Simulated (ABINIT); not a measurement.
Crystal: TiPd.

```
CELL_PARAMETERS angstrom
3.18000 0.00000 0.00000
0.00000 3.18000 0.00000
0.00000 0.00000 3.18000
ATOMIC_POSITIONS crystal
Pd 0.00000 0.00000 0.00000
Ti 0.50000 0.50000 0.50000
```

Base run:

| Item | Value |
| --- | --- |
| Program | ABINIT 10.8.3 (patched build) |
| Functional | PBEsol |
| Potentials or basis | JTH PAW PBE v2.0 |
| Cutoff | 626 eV |
| k mesh | 8 × 8 × 8 |
| Occupations | fermi-dirac, width 0.05 eV |
| Spin | no spin polarisation |

Its results: band gap on the k mesh none (metal or under the smearing width); pressure -6.5 GPa.

Question: After a change of settings the same cell gave: band gap on the k mesh none (metal or under the smearing width); pressure -0.5 GPa. Which change was it?
A. functional from PBEsol to PBE; potentials or basis from JTH PAW PBE v2.0 to SG15 NC PBE v1.2; cutoff from 626 eV to 1143 eV
B. functional from PBEsol to LDA; potentials or basis from JTH PAW PBE v2.0 to JTH PAW LDA v2.0
C. functional from PBEsol to SOGGA
D. functional from PBEsol to LDA-PZ; potentials or basis from JTH PAW PBE v2.0 to JTH PAW LDA v2.0

Answer: A.

Caveats: the PAW data sets were made with another functional, which shifts forces and pressure a little (some runs).

Wall time of the runs with 2 atoms in the input: LDA band structure, 81 s; PBEsol band structure, 90 s; SOGGA band structure, 1.8 min; PBE band structure, 2.1 min; LDA-PZ band structure, 2.2 min. They ran on one thread of Arm Neoverse V1. Launch command: `abinit run.abi > log 2>&1`. The times give a sense of scale, and aren't a controlled comparison. The hosts were shared with other jobs.
